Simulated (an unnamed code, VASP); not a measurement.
This is a calculation of Sr3SnO for the unnamed code.

The input input.yaml:

```yaml
crystal:
  lattice:
    - [5.2204176508, 0.0, 0.0]
    - [0.0, 5.2204176508, 0.0]
    - [0.0, 0.0, 5.2204176508]
  atoms:
    - { symbol: Sn, position: [0.0, 0.0, 0.0] }
    - { symbol: Sr, position: [0.5, 0.5, 0.0] }
    - { symbol: Sr, position: [0.5, 0.0, 0.5] }
    - { symbol: Sr, position: [0.0, 0.5, 0.5] }
    - { symbol: O, position: [0.5, 0.5, 0.5] }
hamiltonian:
  xc: pbe
  pseudopotentials: { kind: paw }
kpoints:
  mp_grid: { grid: [5, 5, 5] }
scf:
  occupations: { method: fermi_dirac, width: 0.05 }
output:
  forces: true
  stress: true
  eigenvalues: true
```

Potentials or basis: unnamed-code PAW.

Command:

```bash
$ dft run input.yaml --threads 2 --pin off --max-ram 5120MiB --backend cpu --events-out ev --progress --plain --runs-dir out
```

Task: Translate it to VASP 6.6.1. Potentials there: VASP PAW PBE potentials, release 64 (Sn_d, Sr_sv, O).

Result: As run (the cutoff follows the program's own potentials):

File INCAR:

```
ALGO = Normal
EDIFF = 1E-7
ENCUT = 520
GGA = PE
ISIF = 2
ISMEAR = -1
LASPH = True
LCHARG = False
LREAL = False
LWAVE = False
NBANDS = 33
NELM = 80
PREC = Accurate
SIGMA = 0.05
```

The input KPOINTS:

```
k-points
0
Gamma
  5 5 5
```

Contents of POSCAR:

```
Sr3SnO
1.0
    5.2204176508      0.0000000000      0.0000000000
    0.0000000000      5.2204176508      0.0000000000
    0.0000000000      0.0000000000      5.2204176508
Sn Sr O
1 3 1
Direct
    0.0000000000      0.0000000000      0.0000000000
    0.5000000000      0.5000000000      0.0000000000
    0.5000000000      0.0000000000      0.5000000000
    0.0000000000      0.5000000000      0.5000000000
    0.5000000000      0.5000000000      0.5000000000
```

Potentials or basis: VASP PAW PBE potentials, release 64 (Sn_d, Sr_sv, O).

Launch:

```console
$ cat potpaw_PBE.64/Sn_d/POTCAR potpaw_PBE.64/Sr_sv/POTCAR potpaw_PBE.64/O/POTCAR > POTCAR
$ mpirun -np 1 vasp_std > vasp.out
```

Both were run:

|  | VASP | unnamed code | unnamed code less VASP |
| --- | --- | --- | --- |
| gap on the k mesh at the Fermi level (eV) | none | none | - |
| pressure (GPa) | -1.0 | -1.1 | -0.15 |

A gap of «none» marks a metal or a gap that the smearing closes.

How long it took:

|  | unnamed code | VASP |
| --- | --- | --- |
| wall time | 1.6 s | not given |
| run on | 2 threads | 1 core |
| processor | Arm Neoverse V1 | AMD EPYC 9R45 (Zen 5) |
| launch command | `dft run input.yaml --threads 2 --pin off --max-ram 5120MiB --backend cpu --events-out ev --progress --plain --runs-dir out` | `mpirun -np 1 vasp_std > vasp.out` |

Each run was timed once on a shared host, so it is rough. A time includes anything else that the run computed. The unnamed code was a development build. These times show the scale of the cost.
